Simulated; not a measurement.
## Ta₂O₅ — field gradients at the nuclei

The cell is a computed structure from the Materials Project (it need not be an observed phase), its atoms then relaxed with PBE in this cell.

Space group Pbam (No. 55); a = 5.9983, b = 10.4070, c = 3.6819 Å.

```csv
site,Wyckoff,site symmetry,x,y,z
Ta,4h,..m,0.2087,0.8610,0.5000
O5,4g,..m,0.2824,0.8994,0.0000
O9,4h,..m,0.5195,0.7760,0.5000
O13,2b,..2/m,0.0000,0.0000,0.5000
```

One atom of each set is listed.

All values are calculated (DFT, r2SCAN, plane waves and PAW (field gradients read without the response of the frozen cores, which leaves them typically 4 to 6 % off), scalar-relativistic, 500 eV cutoff, Γ-centred 4×3×7 k-points, Fermi–Dirac smearing 0.02 eV), not measured.

C_Q = eQV_zz/h, which is 24.18 MHz for Q = 1 b and V_zz = 10²¹ V/m²; η = (V_xx − V_yy)/V_zz.

¹⁸¹Ta: I = 7/2, Q = 3170 mb; O-17: I = 5/2, Q = -25.58 mb. Q values from Pyykkö, Mol. Phys. 116, 1328 (2018).

Problem. What field gradients does the calculation give at each kind of site?

Solution. 

```json
{"site": "Ta", "atoms": "4", "first shell": "5 O at 1.82–2.06 Å", "V_zz (10²¹ V/m²)": "31.5", "η": "0.50", "C_Q (MHz)": "2417"}
{"site": "O5", "atoms": "4", "first shell": "2 Ta at 1.93 Å, angle 144°", "V_zz (10²¹ V/m²)": "4.19", "η": "0.66", "C_Q (MHz)": "-2.59"}
{"site": "O9", "atoms": "4", "first shell": "2 Ta at 1.82–2.06 Å, angle 154°", "V_zz (10²¹ V/m²)": "3.48", "η": "0.79", "C_Q (MHz)": "-2.15"}
{"site": "O13", "atoms": "2", "first shell": "2 Ta at 1.91 Å, angle 180°", "V_zz (10²¹ V/m²)": "3.91", "η": "0.81", "C_Q (MHz)": "-2.42"}
```

At Ta V_zz points along its shortest bond, to O (within 3°). At O5 V_zz runs parallel to the line that joins its two neighbours (within 1°).

At this cell the principal stresses reach 5 GPa in size with r2SCAN, which can matter for small gradients. The largest force is 0.3 eV/Å, so the atoms aren't at the calculated equilibrium and relaxing them would move these values. Without spin–orbit coupling the gradients at and beside Ta can be off by some per cent, at some sites by more.

The run took 47 s of wall time (44 s of CPU time) and 1.1 GiB at its peak, on 1 thread of Intel Xeon Platinum 8488C (Sapphire Rapids) (x86_64; 16 cores open to the job, memory cap 3.0 GiB, no GPU), a shared host with a load of 0.3 a core.
